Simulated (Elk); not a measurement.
An Elk run on In with settings drawn from a wide range, so not all are converged; totals and levels move with the basis, and no second program has checked them. Method: DFT, LDA (Perdew-Wang), all-electron APW+lo, Dirac cores, scalar-relativistic bands (Elk 11.2.3 with local patches). Elk's input is in atomic units.

Command: `OMP_NUM_THREADS=1 elk` The run took about 20 s on 1 thread of a shared machine.

```
tasks
  0
  110
  115
  195

xctype
  3

rgkmax
  7.5

gmaxvr
  10

lmaxapw
  12

lmaxo
  8

lmaxi
  2

nrmtscf
  2.5

nempty
  4

epspot
  1e-07

epsengy
  0.0001

maxscl
  100

swidth
  0.002

stype
  3

lradstp
  4

mixtype
  3

hmaxvr
  6

nxlo
  1

tforce
  .false.

lorbcnd
  .true.

sppath
  './'

avec
  6.38609846300 0.00000000000 0.00000000000
  -3.19304923150 5.53052350003 0.00000000000
  0.00000000000 0.00000000000 10.54777084385

atoms
  1
  'In.in'
  2
  0.333333333333 0.666666666667 0.250000000000   0.000 0.000 0.000
  0.666666666667 0.333333333333 0.750000000000   0.000 0.000 0.000

ngridk
  6 6 3
```

Muffin-tin radii in the species files: In 2.34 bohr.

The cell is the one relaxed in the Materials Project (mp-973111), not relaxed further here; entries there can be hypothetical. The listed cell was then made from it by scaling, straining or moving an atom.

No spin–orbit coupling, which matters for the heavy atoms here.

Task: What does the run give?

Result: It converged; total energy -11756.1626 Ha, charge error 0.0011 e; sphere charges In1 46.74, In2 46.74 e; gap none; In1 core levels 1s 27699.9, 2s 4143.7, 2p1/2 3866.2, 2p3/2 3655.6, 3s 782.4, 3p1/2 670.2, 3p3/2 632.2, 3d3/2 433.0, 3d5/2 425.2, 4s 115.0 eV below the Fermi level; 16 SCF iterations.
